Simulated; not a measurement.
The system is LiBr.

```
Br Li
1.0
     0.00000    2.75065    2.75065
     2.75065    0.00000    2.75065
     2.75065    2.75065    0.00000
Br Li
1 1
Direct
  0.50000 0.50000 0.50000
  0.00000 0.00000 0.00000
```

Base run:

| Quantity | Value |
| --- | --- |
| Program | unnamed code |
| Functional | PBEsol |
| Potentials or basis | all-electron PAW datasets made for the crystal |
| Cutoff | 180 eV (chosen from the basis error) |
| k mesh | 6 × 6 × 6 |
| Occupations | fermi-dirac, width 0.05 eV |
| Spin | no spin polarisation |

Its results: band gap on the k mesh 4.76 eV, direct; pressure -1.3 GPa.

Problem. After a change of settings the same cell gave: band gap on the k mesh 6.84 eV, direct; pressure -0.5 GPa. Which change was it?
A. potentials or basis from all-electron PAW datasets made for the crystal to all-electron LAPW, scalar-relativistic; cutoff from 180 eV (chosen from the basis error) to 141 eV (chosen from the basis error); k mesh from 6 × 6 × 6 to 8 × 8 × 8
B. functional from PBEsol to PBE0; cutoff from 180 eV (chosen from the basis error) to 200 eV (chosen from the basis error)
C. functional from PBEsol to HSE06; cutoff from 180 eV (chosen from the basis error) to 200 eV (chosen from the basis error)

Solution. B.

PBE0 gives the wider gap, since exact exchange removes part of the self-interaction.

The runs don't all hold the same shells in valence.

Wall-clock times with 2 atoms in the input: PBEsol single point, 1.5 s on 2 threads; PBEsol band structure, 6.7 s on one thread; PBE0 single point, 22 s on one thread; HSE06 single point, 22 s on one thread. They ran on AMD EPYC 7R43 (Zen 3) or Arm Neoverse V1. This isn't a like-for-like benchmark. The hosts were shared, and the program was a development build.
